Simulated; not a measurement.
## SbICl₂F₆: do the settings matter for the field gradients?

Cell: a COD entry, taken as it stands.

```cif
data_SbICl2F6
_symmetry_space_group_name_H-M 'Cmce'
_symmetry_Int_Tables_number 64
_cell_length_a 10.7510
_cell_length_b 12.0870
_cell_length_c 12.9820
_cell_angle_alpha 90.000
_cell_angle_beta 90.000
_cell_angle_gamma 90.000
loop_
_atom_site_label
_atom_site_type_symbol
_atom_site_symmetry_multiplicity
_atom_site_Wyckoff_symbol
_atom_site_fract_x
_atom_site_fract_y
_atom_site_fract_z
Sb Sb 8 f 0.5000 0.7038 0.9432
I I 8 e 0.2500 0.0901 0.2500
Cl Cl 16 g 0.1650 0.9660 0.3606
F17 F 8 f 0.5000 0.8429 0.0051
F21 F 16 g 0.6251 0.6567 0.0308
F29 F 16 g 0.6224 0.7566 0.8506
F37 F 8 f 0.5000 0.5698 0.8719
```

One atom of each set is listed; the run and its k-mesh use a cell of 40 atoms with edges of 8.09, 8.09, 12.98 Å.

Reference run. All values are calculated (DFT, PBE, plane waves and PAW, scalar-relativistic, 420 eV cutoff, Γ-centred 3×3×2 k-points, Fermi–Dirac smearing 0.02 eV), not measured.

Question: The input is changed as follows: `scf.occupations.method`: fermi_dirac → methfessel_paxton; `scf.occupations.width`: 0.02 → 0.05; `basis.ecutrho_ratio`: not typed → 9. What happens to V_zz (10²¹ V/m²) and η?

Answer: 

| site | V_zz reference | η reference | V_zz changed | η changed |
| --- | --- | --- | --- | --- |
| Sb | -2.79 | 0.58 | -2.79 | 0.57 |
| I | -182.3 | 0.21 | -182.3 | 0.21 |
| Cl | 41.4 | 0.24 | 41.4 | 0.24 |
| F17 | 14.77 | 0.04 | 14.79 | 0.04 |
| F21 | 15.35 | 0.02 | 15.38 | 0.02 |
| F29 | 15.44 | 0.09 | 15.47 | 0.09 |
| F37 | 15.66 | 0.03 | 15.69 | 0.03 |

No V_zz moves by more than 0.03. The gap of 2.1 eV is far wider than the smearing, so the levels stay full or empty whatever the smearing's form; with a small gap this would fail. SCF iterations: 10 and 10.

On the reference run: The calculated pressure of 5 GPa (PBE) comes largely from the unrelaxed atoms: it is 1.0 GPa once they are relaxed in the same cell. The largest force is 1.6 eV/Å, so the atoms aren't at the calculated equilibrium and relaxing them would move these values. Without spin–orbit coupling the gradients at and beside I can be off by some per cent, at some sites by more. With these PAW files V_zz is typically within 2 to 3 % of all-electron values, but misses above 10 % occur on Sb.

Run times: 3 timed runs behind this (inputs of 40 atoms) took 49 s to 3.3 min of wall time each, on 4 threads of Arm Neoverse V2. Launch command: `dft run input.yaml --threads 4 --pin off --max-ram 8192MiB --backend cpu --events-out ev --progress --plain --runs-dir out`. The hosts were shared, and the program was a development build.
